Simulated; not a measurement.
# Ga2AsP: the effect of functional

Ga2AsP:

```
CELL_PARAMETERS angstrom
1.92499 1.11140 6.28626
-1.92499 1.11140 6.28626
0.00000 -2.22279 6.28626
ATOMIC_POSITIONS crystal
As 0.87507 0.87507 0.87507
Ga 0.49751 0.49751 0.49751
Ga 0.00244 0.00244 0.00244
P 0.37498 0.37498 0.37498
```

The cell comes from a database or a generator and needn't be the stable form of this composition.

The cell isn't the ideal one: volume scaled by 0.94.

Alike in all runs:

| Quantity | Value |
| --- | --- |
| Program | unnamed code |
| Task | single point |
| Potentials or basis | all-electron LAPW, scalar-relativistic |
| Cutoff | 315 eV (chosen from the basis error) |
| Basis error allowed | 0.002 eV/atom |
| k mesh | 8 × 8 × 8 |
| Occupations | fermi-dirac, width 0.05 eV |
| Spin | no spin polarisation |

Q: One run gave: gap on the mesh 1.60 eV; pressure 5.7 GPa; largest force 0.07 eV/Å. Which functional did it use?
A. PBEsol
B. LDA
C. r2SCAN

A: C.

```csv
functional,gap on the mesh (eV),pressure (GPa),largest force (eV/Å)
LDA,1.16,2.5,0.06
PBEsol,1.20,4.9,0.08
r2SCAN,1.60,5.7,0.07
```

A k mesh can miss the band edges.

Wall-clock times with 4 atoms in the input: LDA single point, 73 s; PBEsol single point, 75 s; r2SCAN single point, 77 s. They ran on 2 threads of Arm Neoverse V2. The times give a sense of scale, and aren't a controlled comparison. The hosts were shared, so the times are rough. The program was a development build.
